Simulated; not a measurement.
Bulk crystal (Si₂W) after relaxation:

```yaml
crystal:
  lattice:
    - [-1.60565, 1.60565, 3.90231]
    - [1.60565, -1.60565, 3.90231]
    - [1.60565, 1.60565, -3.90231]
  atoms:
    - { symbol: Si, position: [0.33482, 0.33482, 0.00000] }
    - { symbol: Si, position: [0.66518, 0.66518, 0.00000] }
    - { symbol: W, position: [0.00000, 0.00000, 0.00000] }
```

Miller indices refer to the conventional cell of I4/mmm (No. 139), a = 3.211 Å, b = 3.211 Å, c = 7.805 Å, α = 90.00°, β = 90.00°, γ = 90.00°.

Computed with DFT r2SCAN, scalar-relativistic, plane waves, PAW. Cutoff 500 eV, Gaussian smearing of 0.10 eV, no spin polarisation. A dipole correction acts along the normal.

The work function read from the bulk's Fermi level differs by 0.40 eV, so the slab's middle doesn't match the bulk reference (too thin, or relaxed to another structure or magnetic state). The slab's middle planes relax by over 3 % too, so it holds no bulk-like region.

A relaxed slab with low-index faces, about a nanometre thick, has these properties:

```json
{
 "Surface energy (mean of both faces)": "2.85 J/m²",
 "Work function": "3.63 eV (top), 4.53 eV (bottom)",
 "Dipole of the slab along +c, per cell": "0.10 e·Å"
}
```

Q: Which low-index plane was cut, and which atoms end it?

A: The (112) plane, with W in the top plane and Si in the bottom one as cut, before relaxation. The planes from bottom to top: Si, Si, W, Si, Si, W, Si, Si, W, Si, Si, W, Si, Si, W, Si, Si, W.

Spin-orbit coupling is left out, which matters for the bands of heavy elements.

Wall-clock times, where recorded: r2SCAN single point (2 runs, 3 to 18 atoms), 12 to 87 s each on 4 threads of Intel Xeon Platinum 8259CL (Skylake/Cascade Lake); r2SCAN cell relaxation (3 atoms), 5.1 min on one thread of Arm Neoverse V1; r2SCAN relaxation (18 atoms), 9 min on 4 threads of Intel Xeon Platinum 8259CL (Skylake/Cascade Lake). The times give a sense of scale, and aren't a controlled comparison. The hosts were shared with other jobs. The program was a development build.
